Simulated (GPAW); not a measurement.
Wanted: an ASE script for a GPAW 26.7.0 run.

```
Task                : band structure
Functional          : PBEsol
Potentials or basis : PAW data sets generated in the run's folder for this functional
Cutoff              : 600 eV
Basis               : pw
k mesh              : 6 × 6 × 2
Occupations         : fermi-dirac, width 0.05 eV
Spin                : no spin polarisation
Maxiter             : 150
Band path           : GMKGALHA,LM,KH
Band points         : 60
```

Crystal: TiAs.

```
CELL_PARAMETERS angstrom
3.65000 0.00000 0.00000
-1.82500 3.16099 0.00000
0.00000 0.00000 12.30000
ATOMIC_POSITIONS crystal
As 0.66667 0.33333 0.25000
As 0.33333 0.66667 0.75000
As 0.00000 0.00000 0.50000
As 0.00000 0.00000 0.00000
Ti 0.66667 0.33333 0.87500
Ti 0.33333 0.66667 0.37500
Ti 0.66667 0.33333 0.62500
Ti 0.33333 0.66667 0.12500
```

These files were run (other wordings do the same):

run.py

```python
from ase import Atoms
from ase.dft.bandgap import bandgap
from ase.io import write
from ase.units import GPa
from gpaw import GPAW, PW, setup_paths

setup_paths.insert(0, '.')

atoms = Atoms(['As', 'As', 'As', 'As', 'Ti', 'Ti', 'Ti', 'Ti'],
              cell=[[3.65, 0.0, 0.0],
                    [-1.825, 3.1609927238, 0.0],
                    [0.0, 0.0, 12.3]],
              scaled_positions=[[0.6666666667, 0.3333333333, 0.25],
                                [0.3333333333, 0.6666666667, 0.75],
                                [0.0, 0.0, 0.5],
                                [0.0, 0.0, 0.0],
                                [0.6666666667, 0.3333333333, 0.875],
                                [0.3333333333, 0.6666666667, 0.375],
                                [0.6666666667, 0.3333333333, 0.625],
                                [0.3333333333, 0.6666666667, 0.125]],
              pbc=True)

calc = GPAW(mode=PW(600),
            xc='PBEsol',
            kpts={'size': (6, 6, 2), 'gamma': True},
            occupations={'name': 'fermi-dirac', 'width': 0.05},
            nbands=61,
            convergence={'density': 1e-05, 'energy': 1e-05},
            maxiter=150,
            txt='gpaw.txt')
atoms.calc = calc
energy = atoms.get_potential_energy()
forces = atoms.get_forces()
stress = atoms.get_stress()
calc.write('gs.gpw')
write('result.traj', atoms)
print(f'Energy: {energy:.6f} eV')
print('Forces (eV/A):')
print(forces.round(4))
print('Stress (GPa):', (stress / GPa).round(3))
print('Fermi level:', round(calc.get_fermi_level(), 4), 'eV')
print(f'Gap: {bandgap(calc)[0]:.4f} eV, direct: {bandgap(calc, direct=True)[0]:.4f} eV')

path = atoms.cell.bandpath('GMKGALHA,LM,KH', npoints=60, eps=1e-4)
bs_calc = calc.fixed_density(kpts=path, symmetry='off', nbands=91,
                             convergence={'bands': 'CBM+6.0', 'eigenstates': 1e-6}, txt='bands.txt')
bs = bs_calc.band_structure()
bs.write('bs.json')
print(f'Gap on the path: {bandgap(bs_calc)[0]:.4f} eV')
```

Potentials or basis: PAW data sets generated in the run's folder for this functional, pw.

Command:

```console
$ gpaw-setup -f PBEsol As Ti
$ OMP_NUM_THREADS=1 python run.py
```

Results of the run:

```json
{
  "Pressure": "-5.9 GPa",
  "Largest force": "0.883 eV/Å",
  "Band gap along the path": "none (metal or under the smearing width)"
}
```

Wall time 7.3 min on 1 thread of Arm Neoverse V1, on a shared host, peak memory 0.84 GiB.
